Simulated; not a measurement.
# Two inputs for Ba3Sn5

Cell: a Materials Project structure (computed, not necessarily an observed phase), atoms as given.

Space group Cmcm (No. 63); a = 11.1587, b = 9.1509, c = 11.2560 Å.

```csv
site,Wyckoff,site symmetry,x,y,z
Ba1,8e,2..,0.7068,0.0000,0.5000
Ba5,4c,m2m,0.5000,0.3506,0.7500
Sn7,8f,m..,0.5000,0.3025,0.4378
Sn11,8g,..m,0.3092,0.7139,0.7500
Sn13,4c,m2m,0.5000,0.0535,0.2500
```

One atom of each set is listed; the run and its k-mesh use a cell of 16 atoms with edges of 7.22, 7.22, 11.26 Å.

Reference run. Computed with an electronic-structure code: DFT, PBE, plane waves and PAW, scalar-relativistic, 420 eV cutoff, Γ-centred 5×5×3 k-points, Fermi–Dirac smearing 0.05 eV.

Q: The input is changed as follows: `scf.occupations.width`: 0.05 → not typed; `scf.occupations.method`: fermi_dirac → tetrahedron. What happens to V_zz (10²¹ V/m²) and η?

A: 

```tsv
site	V_zz reference	η reference	V_zz changed	η changed
Ba1	1.57	0.52	1.51	0.51
Ba5	1.79	0.31	1.76	0.30
Sn7	-10.41	0.81	-10.50	0.81
Sn11	-3.91	0.34	-3.76	0.35
Sn13	-5.30	0.02	-5.28	0.00
```

The largest change of V_zz is on Sn11, from -3.91 to -3.76. In per cent, |V_zz| changes by -4 to +1 on Sn (all sites that start above 2). SCF iterations: 8 and 8. New warnings: band table not solved further, tetrahedron derivatives may miss energy slope.

On the reference run: The largest force is 0.3 eV/Å, so the atoms aren't at the calculated equilibrium and relaxing them would move these values. The run finds no gap above 0.1 eV (a metal, or nearly one), so the gradients can move by 10 % or more with the k-mesh. Without spin–orbit coupling (the program notes it for Ba and Sn) the gradients can shift by some per cent, and by up to a factor of two, as the program warns.

Of two timed runs behind this (inputs of 16 atoms), the shorter took 77 s of wall time and the longer 1.8 min, on one thread of Arm Neoverse V2. Launch command: `dft run input.yaml --threads 1 --pin off --max-ram 3072MiB --backend cpu --events-out ev --progress --plain --runs-dir out`. The hosts were shared with other jobs. The program was a development build.
